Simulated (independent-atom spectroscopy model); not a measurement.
Simulated ion backscattering from a thin film (Rutherford cross sections with L'Ecuyer screening, mean atomic weights, no energy loss or resonances); ideal resolution, and atoms about as light as the ion give no peak. Conditions: 1.5 MeV ⁴He ions, scattering angle 120°.

**Question.** Which composition gives this spectrum?

| energy (keV) | relative intensity |
| --- | --- |
| 1223 | 21.8 |
| 1271 | 91.8 |
| 1377 | 100.0 |

In this model the signal per atom, relative to the largest, is 0.218 for the peak at 1223, 0.306 for the peak at 1271, 1.00 for the peak at 1377.

A. CeCo₉Ge₄
B. CeCoGe₃
C. CeCo₂Ge₂
D. Ce₂Co₃Ge₅

**Answer.** B. Assignments: 1223 Co, 1271 Ge, 1377 Ce. Intensity over signal per atom gives Co 21.8/0.218 ≈ 100, Ge 91.8/0.306 ≈ 300, Ce 100.0/1.00 ≈ 100, in the ratio 1 : 3 : 1.
